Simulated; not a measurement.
# Al2O3 (R-3): a series of runs

One crystal, Al2O3, is run at these levels: revPBE+D4, PBE+D4, PBE; tasks: relaxation of cell and atoms.

Program: an electronic-structure code. These are calculated values, not measurements. Logs are shortened: lines on timing, memory, paths and dates and some standing lists are left out, and cuts for length are marked.

### 1 The structure

The structure is trigonal, space group R-3 (No. 148). Conventional cell: a = 4.798 Å, b = 4.798 Å, c = 13.388 Å, α = 90.00°, β = 90.00°, γ = 120.00°. Around Al (site symmetry 3) lie 6 O at 1.83 to 2.00 Å. Al (site symmetry -3) has 6 O at 1.92 Å as nearest neighbours. Around Al (site symmetry -3) lie 6 O at 1.91 Å. O (site symmetry 1) has 4 Al at 1.83 to 2.00 Å as nearest neighbours.

Measurements of this composition are mostly on another form, of space group No. 167.

### 2 Relaxation of cell and atoms, revPBE+D4

File input.yaml:

```yaml
crystal:
  lattice:
    - [2.3988000139, 1.3849478338, 4.4627087]
    - [-2.3988000139, 1.3849478338, 4.4627087]
    - [0.0, -2.7698956675, 4.4627087]
  atoms:
    - { symbol: Al, position: [0.69319815, 0.69319815, 0.69319815] }
    - { symbol: Al, position: [0.30680185, 0.30680185, 0.30680185] }
    - { symbol: Al, position: [0.5, 0.5, 0.5] }
    - { symbol: Al, position: [0.0, 0.0, 0.0] }
    - { symbol: O, position: [0.10797252, 0.39603771, 0.72036147] }
    - { symbol: O, position: [0.27963853, 0.89202748, 0.60396229] }
    - { symbol: O, position: [0.60396229, 0.27963853, 0.89202748] }
    - { symbol: O, position: [0.39603771, 0.72036147, 0.10797252] }
    - { symbol: O, position: [0.72036147, 0.10797252, 0.39603771] }
    - { symbol: O, position: [0.89202748, 0.60396229, 0.27963853] }
hamiltonian:
  xc: revpbe
  pseudopotentials: { kind: paw }
  dispersion: d4
kpoints:
  mp_grid: { grid: [5, 5, 5] }
scf:
  occupations: { method: fermi_dirac, width: 0.05 }
output:
  forces: true
  stress: true
  eigenvalues: true
relax:
  f_tol: 0.01
  max_steps: 40
  cell: { stress_tol: 0.05 }
```

Potentials or basis: built-in PAW.

On the command line:

```console
$ dft run input.yaml --threads 4 --pin off --max-ram 11264MiB --backend cpu --events-out ev --progress --plain --runs-dir out
```

What it wrote:

```text
Warning: RAYON_NUM_THREADS=4 ignored (pool sized by the plan → 4); use --threads N
Engine: dft, aarch64-unknown-linux-gnu
Pseudopotentials: kind: paw
Pseudopotential: Al, paw, valence charge 3, recommended cutoff 420 eV (normal), Al.paw
Pseudopotential: O, paw, valence charge 6, recommended cutoff 420 eV (normal), O.paw
Functional definition: revPBE
  parameter kappa = 1.245
  parameter beta = 0.06672455060314922
  exchange = pbe_x(kappa = kappa, mu = beta*pi^2/3)
  correlation = pbe_c(beta = beta)
Crystal: 10 atoms, lattice volume = 88.956 Å³
Basis set: ecut = 420 eV, 1725 PW (Γ), exchange–correlation on 72×72×72 points (8 copies of the dense FFT grid, shifted against one another)
Bands: 34, of which v1, the nominal top of the filled ones, is band 24 counted from 1 (23 counted from 0)
Symmetry: 6 space group operations
Space group: R-3 (ITA 148), of the structure as read, at distance tolerance 4.5e-5 Å
k-points: 23 of 125
Non-local potential: Al, projectors of the file, l = 0: 2, l = 1: 2, l = 2: 1
Non-local potential: O, projectors of the file, l = 0: 2, l = 1: 2, l = 2: 1
PAW form: soft (Blöchl's): semilocal exchange-correlation on the pseudo side does not see the compensation charge
PAW frozen core: Al, regenerated for the run's functional, and the local potential with it (the file was generated under x = pbe(κ = 0.804, μ = 0.2195149727645171), c = pbe(β = 0.06672455060314922))
PAW frozen core: O, regenerated for the run's functional, and the local potential with it (the file was generated under x = pbe(κ = 0.804, μ = 0.2195149727645171), c = pbe(β = 0.06672455060314922))
PAW one-centre angular grid: Al, 110 points (default); XC on 64 Gauss nodes
PAW one-centre angular grid: O, 110 points (default); XC on 64 Gauss nodes
Initial density: superposition of atomic densities (neutral atoms: chi_scale 0, normalization atom), corrected by the library's trained network
Initial wavefunctions: pseudopotential atomic-orbital guess
Functional: x = revpbe(κ = 1.245, μ = 0.2195149727645171), c = pbe(β = 0.06672455060314922)
SCF iter   1: F=—  HF=-5589.534078 eV  |F-HF|=—  |Δ(HF+E_count)|=         —  Δρ=3.44e-3  dr2=7.48e-3  ethr=1.77e-3  ⟨swp⟩=7.3  Hψ=4178  notcnv=0  defer=13
preconditioner: auto → Resta (q_TF=auto, 2.462 Å⁻¹)  ε∞=3.4  [insulator: Δε(μ)=6.179 eV  Ē_g=17.544 eV  σ=0.050 eV  W_gap=1.00  n_scr=20 (ndim 8)  ℏωp=27.3 eV  f_vac=0.004  D(μ)=0.00/eV (n_scr^D=0)  ε∞_Penn≈3.4]
SCF iter   2: F=—  HF=-5589.534151 eV  |F-HF|=—  |Δ(HF+E_count)|=   7.30e-5  Δρ=1.86e-3  dr2=1.45e-3  ethr=1.56e-5  ⟨swp⟩=2.0  Hψ=1517  notcnv=0  defer=50
SCF iter   3: F=—  HF=-5589.534667 eV  |F-HF|=—  |Δ(HF+E_count)|=   5.17e-4  Δρ=5.12e-4  dr2=2.12e-4  ethr=3.02e-6  ⟨swp⟩=3.0  Hψ=1363  notcnv=0  defer=50
SCF iter   4: F=—  HF=-5589.534713 eV  |F-HF|=—  |Δ(HF+E_count)|=   4.53e-5  Δρ=1.09e-4  dr2=6.32e-6  ethr=4.41e-7  ⟨swp⟩=2.0  Hψ=1118  notcnv=0  defer=50
SCF iter   5: F=—  HF=-5589.534750 eV  |F-HF|=—  |Δ(HF+E_count)|=   3.74e-5  Δρ=2.00e-5  dr2=3.80e-7  ethr=1.32e-8  ⟨swp⟩=2.0  Hψ=1192  notcnv=0  defer=50
[... 74 lines left out ...]
  E_local      = -2125.075888  (includes V_loc(G=0)·N_el)
  E_nonlocal   = 319.443125
  E_hartree    = 793.272897
  E_xc         = -615.722209
  E_vxc        = -697.918543  (∫ρ·V_xc dr)
  E_paw        = -2835.316434  (= ΣΔE_a)
  E_vpaw       = -229.870896  (= ΣTr[D̂ρ^β])
  E_aug_tail   = 0.015088  (compensation charges beyond the density's cutoff)
  E_ewald      = -2306.030583
  E_disp       = -5.080549  (pairwise vdW)
  E_core_change = -0.150286  (= ΣΔE_core)
  E_smearing   = -0.000000  (= −TS)
  E_closure    = 0.000000  (closes the sum)
  Σ components = -5589.555254   (vs F -5589.555254, Δ=0.00e0)
--- Forces (eV/Å), atoms counted from 1 ---
  atom   1  Al    -0.00000000    -0.00000000    -0.00010820
  atom   2  Al     0.00000000     0.00000000     0.00010820
  atom   3  Al     0.00000000     0.00000000     0.00000000
  atom   4  Al     0.00000000     0.00000000     0.00000000
  atom   5  O      0.00014301     0.00026273     0.00030514
  atom   6  O      0.00029903     0.00000752    -0.00030514
  atom   7  O     -0.00015603     0.00025521    -0.00030514
  atom   8  O      0.00015603    -0.00025521     0.00030514
  atom   9  O     -0.00029903    -0.00000752     0.00030514
  atom  10  O     -0.00014301    -0.00026273    -0.00030514
  max |Σ_I F_I| component: 4.55e-18 eV/Å
--- Stress (GPa, compression-positive) ---
        0.043047       0.000011      -0.000000
       -0.000011       0.043047      -0.000000
       -0.000000      -0.000000       0.012177
  P = ⅓ Tr σ = 0.0328 GPa (0.328 kbar)
--- Band table (eV; the first three rows and the last of 23) ---
  k-point 0: bands = ["-12.1046", "-9.7904", "-9.4758", "-9.4758", "-9.4409", "-9.4409", "0.5224", "1.6763", "2.0365", "2.0365", "2.3325", "2.6488", "2.6488", "4.0141", "4.2476", "5.6779", "5.6779", "6.0812", "6.0812", "6.3238", "6.3238", "7.0515", "7.0515", "7.0735", "13.1345", "16.1125", "18.0730", "18.8409", "18.8409", "18.9694", "19.2275", "19.8175", "19.8175", "20.2704"]
  k-point 1: bands = ["-11.9120", "-9.9214", "-9.6829", "-9.6500", "-9.3762", "-9.3184", "0.6394", "1.3944", "1.8390", "1.9943", "2.4606", "3.1831", "3.2378", "4.4620", "4.8187", "5.1685", "5.3648", "5.8337", "5.9105", "6.1091", "6.1882", "6.6908", "6.9903", "7.0588", "13.9778", "16.6912", "17.4014", "18.2084", "18.4547", "18.6425", "19.4048", "19.6003", "20.1211", "20.5203"]
  k-point 2: bands = ["-11.3929", "-10.5726", "-9.7848", "-9.6256", "-9.3818", "-9.3170", "0.8357", "1.0288", "2.1640", "2.3321", "2.7232", "3.4083", "4.1549", "4.3542", "4.5889", "4.8329", "5.3577", "5.5462", "5.8544", "5.9605", "6.1796", "6.3441", "6.8545", "6.9033", "15.5860", "16.6778", "16.9153", "17.1201", "18.3760", "18.6643", "18.9893", "19.4179", "19.7451", "19.8535"]
  k-point 22: bands = ["-11.5205", "-10.3868", "-9.8528", "-9.7221", "-9.3350", "-9.2685", "1.1226", "1.6443", "2.2798", "2.4605", "3.1286", "3.1677", "3.5844", "4.1317", "4.5059", "4.6632", "5.0375", "5.3651", "5.7516", "5.8846", "6.0258", "6.1858", "6.6853", "6.8903", "15.8135", "16.1317", "17.6072", "18.2535", "18.5384", "18.8698", "19.0992", "19.6496", "19.9768", "20.1211"]
--- Relaxed structure (6 steps of the walk, 6 accepted, 1 SCFs on fresh bases) ---
  F+E_penalty+E_count = -5589.55525420 eV   max|allowed force component| = 3.051e-4 eV/Å   (the final SCF, on the basis selected at the relaxed cell)
  cell:  # Å, volume = 89.2768 Å³
    - [2.405044158109344, 1.388552892114007, 4.455556533150614]
    - [-2.405044158109344, 1.388552892114007, 4.455556533150614]
    - [9.864085400862528e-20, -2.777105784178094, 4.45555653316617]
  atoms:
    - { symbol: Al, position: [0.6944821649584609, 0.6944821649584609, 0.6944821649584609] }
    - { symbol: Al, position: [0.3055178350415388, 0.3055178350415388, 0.30551783504153884] }
    - { symbol: Al, position: [0.49999999999999994, 0.49999999999999994, 0.49999999999999994] }
    - { symbol: Al, position: [-3.3777934941039348e-22, 1.5516722531201208e-20, -1.7608414261674295e-20] }
    - { symbol: O, position: [0.10774632055401878, 0.39635782040519163, 0.7234480401311612] }
    - { symbol: O, position: [0.27655195986883885, 0.8922536794459812, 0.6036421795948085] }
    - { symbol: O, position: [0.6036421795948084, 0.27655195986883874, 0.8922536794459813] }
    - { symbol: O, position: [0.3963578204051914, 0.7234480401311609, 0.10774632055401862] }
    - { symbol: O, position: [0.723448040131161, 0.10774632055401867, 0.39635782040519146] }
    - { symbol: O, position: [0.892253679445981, 0.6036421795948081, 0.2765519598688386] }
```

Wall time 9.3 s (4 threads of Arm Neoverse V2, shared host); peak memory 0.42 GiB.

What came out:

```yaml
Free_energy: -5589.5553 eV
Relaxed_volume: 8.93 Å³/atom
Relaxed_cell: a = 5.250 Å, b = 5.250 Å, c = 5.250 Å, α = 54.53°, β = 54.53°, γ = 54.53°
Space_group_after_relaxing_to_0.05_Å: R-3 (No. 148)
Energy_gained_by_relaxing: 2.1 meV/atom
Ionic_steps: 7
Pressure_after_relaxing: 0.0 GPa
Band_gap_on_the_k_mesh: 6.06 eV, direct
```

Step by step:
| step | energy change (eV) | largest force (eV/Å) | volume (Å³) |
| --- | --- | --- | --- |
| 1 | 0.0000 | 0.3364 | 88.96 |
| 2 | -0.0136 | 0.1689 | 89.00 |
| 3 | -0.0166 | 0.1426 | 89.27 |
| 4 | -0.0191 | 0.0435 | 89.10 |
| 5 | -0.0187 | 0.0047 | 89.30 |
| 6 | -0.0188 | 0.0004 | 89.28 |
| 7 | -0.0205 | 0.0004 | 89.28 |

Final structure:
```xyz
10
Lattice="2.4050 1.3886 4.4556 -2.4050 1.3886 4.4556 0.0000 -2.7771 4.4556" Properties=species:S:1:pos:R:3 pbc="T T T"
Al    0.0000    0.0000    9.2829
Al    0.0000    0.0000    4.0838
Al    0.0000    0.0000    6.6833
Al    0.0000    0.0000    0.0000
O    -0.6941   -1.3091    5.4694
O    -1.4808   -0.0534    7.8972
O     0.7867   -1.2557    7.8972
O    -0.7867    1.2557    5.4694
O     1.4808    0.0534    5.4694
O     0.6941    1.3091    7.8972
```

Caveat: odd divisions of the mesh miss points on the zone boundary, where band edges often lie, so the gap on the mesh can be too wide; the plane-wave basis is chosen anew once the cell has moved, so the energies of steps on either side of that aren't comparable; the pressure holds a Pulay correction of +0.8 GPa for the finite cutoff; the PAW data sets come from PBE, with cores solved anew for the run's functional, which leaves a small shift of forces and pressure.

### 3 Relaxation of cell and atoms, PBE+D4

Changes to input.yaml since step 2:

```diff
@@ -17,3 +17,3 @@
 hamiltonian:
-  xc: revpbe
+  xc: pbe
   pseudopotentials: { kind: paw }
@@ -21,3 +21,3 @@
 kpoints:
-  mp_grid: { grid: [5, 5, 5] }
+  mp_grid: { grid: [7, 7, 7] }
 scf:
```

Potentials or basis: built-in PAW.

On the command line:

```console
$ dft run input.yaml --threads 4 --pin off --max-ram 11264MiB --backend cpu --events-out ev --progress --plain --runs-dir out
```

Wall time 23 s (4 threads of Arm Neoverse V2, shared host); peak memory 0.48 GiB.

It converged, with:

```yaml
Free_energy: -5571.4818 eV
Relaxed_volume: 9.01 Å³/atom
Relaxed_cell: a = 5.271 Å, b = 5.271 Å, c = 5.271 Å, α = 54.42°, β = 54.42°, γ = 54.42°
Space_group_after_relaxing_to_0.05_Å: R-3 (No. 148)
Energy_gained_by_relaxing: 1.9 meV/atom
Ionic_steps: 9
Pressure_after_relaxing: 0.0 GPa
Band_gap_on_the_k_mesh: 5.90 eV, indirect (least direct gap 5.91 eV)
```

Step by step:
```csv
step,energy change (eV),largest force (eV/Å),volume (Å³)
1,0.0000,0.2523,88.96
2,-0.0102,0.1098,89.37
3,-0.0124,0.0830,90.02
4,-0.0135,0.0081,89.91
5,-0.0132,0.0050,90.00
6,-0.0133,0.0010,90.00
7,-0.0192,0.0013,90.00
8,-0.0189,0.0012,90.05
9,-0.0192,0.0012,90.05
```

Final structure:
```yaml
crystal:
  lattice:
    - [2.40992, 1.39137, 4.47614]
    - [-2.40992, 1.39137, 4.47614]
    - [0.00000, -2.78273, 4.47614]
  atoms:
    - { symbol: Al, position: [0.69392, 0.69392, 0.69392] }
    - { symbol: Al, position: [0.30608, 0.30608, 0.30608] }
    - { symbol: Al, position: [0.50000, 0.50000, 0.50000] }
    - { symbol: Al, position: [0.00000, 0.00000, 0.00000] }
    - { symbol: O, position: [0.10788, 0.39623, 0.72198] }
    - { symbol: O, position: [0.27802, 0.89212, 0.60377] }
    - { symbol: O, position: [0.60377, 0.27802, 0.89212] }
    - { symbol: O, position: [0.39623, 0.72198, 0.10788] }
    - { symbol: O, position: [0.72198, 0.10788, 0.39623] }
    - { symbol: O, position: [0.89212, 0.60377, 0.27802] }
```

Levels at points of the mesh, in eV from the valence-band top:
| k point | band 20 | band 21 | band 22 | band 23 | band 24 | band 25 | band 26 | band 27 | band 28 | band 29 |
| --- | --- | --- | --- | --- | --- | --- | --- | --- | --- | --- |
| (0.00, 0.00, 0.00) | -0.74 | -0.74 | -0.02 | -0.01 | -0.01 | 5.90 | 8.92 | 10.77 | 11.61 | 11.61 |

Caveat: odd divisions of the mesh miss points on the zone boundary, where band edges often lie, so the gap on the mesh can be too wide; the plane-wave basis is chosen anew once the cell has moved, so the energies of steps on either side of that aren't comparable; the pressure holds a Pulay correction of +0.8 GPa for the finite cutoff.

### 4 Relaxation of cell and atoms, PBE, target pressure 2 GPa, at which the enthalpy is minimised

Changes to input.yaml since step 3:

```diff
@@ -19,5 +19,4 @@
   pseudopotentials: { kind: paw }
-  dispersion: d4
 kpoints:
-  mp_grid: { grid: [7, 7, 7] }
+  mp_grid: { grid: [5, 5, 5] }
 scf:
@@ -28,2 +27,6 @@
   eigenvalues: true
+  write_density: true
+  write_potential: true
+  elf: true
+  volumetric_format: npy
 relax:
@@ -31,2 +34,2 @@
   max_steps: 40
-  cell: { stress_tol: 0.05 }
+  cell: { stress_tol: 0.05, p_target: 2.0 }
```

On the command line:

```console
$ dft run input.yaml --threads 4 --pin off --max-ram 11264MiB --backend cpu --events-out ev --progress --plain --runs-dir out
```

Run time: 11 s. Hardware: 4 threads of Arm Neoverse V1, shared host; peak memory 0.43 GiB.

Results (log left out):

```yaml
Free_energy: -5568.9625 eV
Relaxed_volume: 9.12 Å³/atom
Relaxed_cell: a = 5.297 Å, b = 5.297 Å, c = 5.297 Å, α = 54.31°, β = 54.31°, γ = 54.31°
Space_group_after_relaxing_to_0.05_Å: R-3 (No. 148)
Energy_change_on_relaxing_the_enthalpy_is_what_falls: -7.1 meV/atom
Ionic_steps: 9
Pressure_after_relaxing: 2.0 GPa
Band_gap_on_the_k_mesh: 5.77 eV, indirect (least direct gap 5.79 eV)
```

Step by step:
```csv
step,energy change (eV),largest force (eV/Å),volume (Å³)
1,0.0000,0.2489,88.96
2,-0.0352,0.1228,89.87
3,-0.0566,0.0514,91.04
4,-0.0570,0.0352,91.07
5,-0.0572,0.0086,91.07
6,-0.0570,0.0004,91.05
7,-0.0699,0.0008,91.05
8,-0.0708,0.0008,91.16
9,-0.0714,0.0008,91.16
```

Final structure:
```
Al O
1.0
     2.41767    1.39584    4.50217
    -2.41767    1.39584    4.50217
     0.00000   -2.79168    4.50217
Al O
4 6
Direct
  0.69341 0.69341 0.69341
  0.30659 0.30659 0.30659
  0.50000 0.50000 0.50000
  0.00000 0.00000 0.00000
  0.10777 0.39624 0.72113
  0.27887 0.89223 0.60376
  0.60376 0.27887 0.89223
  0.39624 0.72113 0.10777
  0.72113 0.10777 0.39624
  0.89223 0.60376 0.27887
```

Levels at points of the mesh, in eV from the valence-band top:
```csv
k point,band 20,band 21,band 22,band 23,band 24,band 25,band 26,band 27,band 28,band 29
"(0.00, 0.00, 0.00)",-0.74,-0.74,-0.04,-0.02,-0.02,5.77,8.85,10.64,11.49,11.49
```

Caveat: odd divisions of the mesh miss points on the zone boundary, where band edges often lie, so the gap on the mesh can be too wide; the plane-wave basis is chosen anew once the cell has moved, so the energies of steps on either side of that aren't comparable; the pressure holds a Pulay correction of +0.8 GPa for the finite cutoff. PBE gaps usually lie below the measured ones, often by a third to a half.

### 5 Overview

| level | cell | k mesh | target pressure (GPa) | gap on the mesh (eV) | pressure (GPa) | relaxed volume (Å³/atom) |
| --- | --- | --- | --- | --- | --- | --- |
| revPBE+D4 | relaxed | 5 × 5 × 5 | - | 6.06 | 0.0 | 8.93 |
| PBE+D4 | relaxed | 7 × 7 × 7 | - | 5.90 | 0.0 | 9.01 |
| PBE | relaxed to 2 GPa | 5 × 5 × 5 | 2 | 5.77 | 2.0 | - |

Alike in all rows: task relaxation of cell and atoms; potentials or basis built-in PAW; no spin polarisation; cutoff (eV) 420; smearing fermi-dirac 0.05 eV.

Caveats: odd divisions of the mesh miss points on the zone boundary, where band edges often lie, so the gap on the mesh can be too wide; the plane-wave basis is chosen anew once the cell has moved, so the energies of steps on either side of that aren't comparable; the PAW data sets come from PBE, with cores solved anew for the run's functional, which leaves a small shift of forces and pressure (some runs).

Total energies depend on the potentials used, so only differences within one code and one set of settings carry meaning.
